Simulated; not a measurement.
Density of states of CrB2 (P6/mmm, a = 2.959 Å, b = 2.959 Å, c = 2.916 Å, α = 90.00°, β = 90.00°, γ = 120.00°), in states per eV and primitive cell, averaged over bins of 0.5 eV. Computed with an electronic-structure code, DFT PBEsol, scalar-relativistic, plane waves, PAW.

Cutoff 420 eV; k points 18×18×14 on the computed 3-atom cell (Γ-centred); Gaussian smearing, width 0.10 eV; collinear spin from starting moments 0.55 0 0 μB.

The cell is relaxed at this level. The states (both spins) are summed by tetrahedra on a 27×27×21 mesh at the self-consistent density. Energies are bin centres; the table starts no lower than −8 eV and ends at 6 eV, or lower where the solved bands end.

It is a metal at this level.

```csv
E − E_F (eV),total,Cr 3d up,Cr 3d down,B 2p up,B 2p down,B 2s up,B 2s down
-7.80,0.65,0.07,0.06,0.21,0.21,0.04,0.04
-7.30,0.77,0.08,0.07,0.26,0.26,0.03,0.04
-6.80,0.92,0.10,0.09,0.33,0.31,0.03,0.03
-6.30,1.09,0.15,0.13,0.37,0.37,0.03,0.03
-5.80,1.23,0.18,0.15,0.42,0.41,0.02,0.02
-5.30,1.33,0.22,0.18,0.43,0.44,0.01,0.01
-4.80,1.60,0.30,0.23,0.51,0.50,0.01,0.01
-4.30,1.71,0.46,0.35,0.42,0.45,0.00,0.00
-3.80,1.57,0.51,0.46,0.25,0.33,0.00,0.00
-3.30,1.03,0.36,0.37,0.13,0.15,0.00,0.00
-2.80,0.88,0.33,0.34,0.09,0.10,0.00,0.00
-2.30,0.67,0.24,0.30,0.05,0.07,0.00,0.00
-1.80,0.47,0.21,0.19,0.03,0.03,0.00,0.00
-1.30,0.78,0.43,0.26,0.05,0.03,0.00,0.00
-0.80,1.14,0.57,0.46,0.06,0.05,0.00,0.00
-0.30,1.55,0.82,0.51,0.14,0.06,0.01,0.00
0.20,2.76,1.73,0.62,0.25,0.12,0.02,0.01
0.70,2.66,0.40,1.79,0.14,0.26,0.01,0.03
1.20,1.54,0.44,0.66,0.21,0.17,0.03,0.02
1.70,1.50,0.42,0.53,0.21,0.23,0.05,0.04
2.20,1.09,0.29,0.38,0.14,0.17,0.05,0.05
2.70,1.12,0.36,0.29,0.17,0.14,0.09,0.06
3.20,0.97,0.14,0.31,0.17,0.18,0.03,0.08
3.70,0.79,0.12,0.14,0.20,0.19,0.02,0.03
4.20,0.64,0.09,0.11,0.17,0.17,0.01,0.02
4.70,0.57,0.07,0.09,0.17,0.17,0.01,0.01
5.20,0.58,0.06,0.07,0.19,0.19,0.01,0.01
5.70,0.73,0.06,0.07,0.25,0.23,0.03,0.02
```

The columns after the total are the main Löwdin projections on the occupied valence shells of the potentials; 2 others are left out. The rest of the total lies in those, in shells that are empty in the free atom, which aren't projected, and between the atoms.

Only parallel moments were tried here.

Only this magnetic start was tried.

Timing: 3 timed runs behind this (inputs of 2 to 12 atoms) took 0.59 s to 2.4 min of wall time each, on 1 to 8 threads of Intel Xeon at 2.5 GHz (Skylake/Cascade Lake), where recorded. Launch command of the longest: `dft run input.yaml --threads 1 --pin off --max-ram 2560MiB --backend cpu --events-out ev --progress --plain --runs-dir out`. Some hosts were shared with other jobs. The program was a development build.
